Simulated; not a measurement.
**AlP: elastic constants from stress and strain**

```
CELL_PARAMETERS angstrom
0.00000 2.72550 2.72550
2.72550 0.00000 2.72550
2.72550 2.72550 0.00000
ATOMIC_POSITIONS crystal
Al 0.00000 0.00000 0.00000
P 0.75000 0.75000 0.75000
```

Atom numbers follow the list: Al1, P2.

The conventional cell has a = 5.451 Å, b = 5.451 Å, c = 5.451 Å, α = 90.00°, β = 90.00°, γ = 90.00°. Around Al (atom 1) lie 4 P at 2.36 Å. Around P (atom 2) lie 4 Al at 2.36 Å.

The cell is COD entry 9008831, as deposited and not checked against the literature; nothing was relaxed. It is an old determination, and later ones may differ.

Method: DFT, PBE, all-electron LAPW, scalar-relativistic.

Numerical set-up: a Γ-centred 12×12×12 k mesh, Fermi–Dirac smearing of 0.03 eV, basis error target 0.5 meV/atom, no spin polarisation.

The unstrained cell is at 2.68 GPa. Large strains and very small stresses are left out. Each strain is applied once, with fractional coordinates held (clamped ions), and σ below is the change of stress, positive in tension. One finite strain gives stress–strain coefficients at this pressure with an error of the order of the strain times third-order constants, a few per cent for each per cent of strain.

Estimate the stiffness probed by this change, and the stress that it gives: equal xy, yz and zx engineering shear strains of -1 %.

σxy = -0.94 GPa and γxy = 2εxy = -0.0100, so C44 (clamped ions) = σxy/γxy = 94 GPa.

Cost: of two timed runs behind this (inputs of 2 atoms), the shorter needed 20 s of wall time and the longer 35 s, on one thread of Arm Neoverse V2 (where recorded). Launch command of the longer: `dft run input.yaml --threads 1 --pin off --max-ram 2048MiB --backend cpu --events-out ev --progress --plain --runs-dir out`. Some hosts were shared, so the times are rough. The program was a development build.
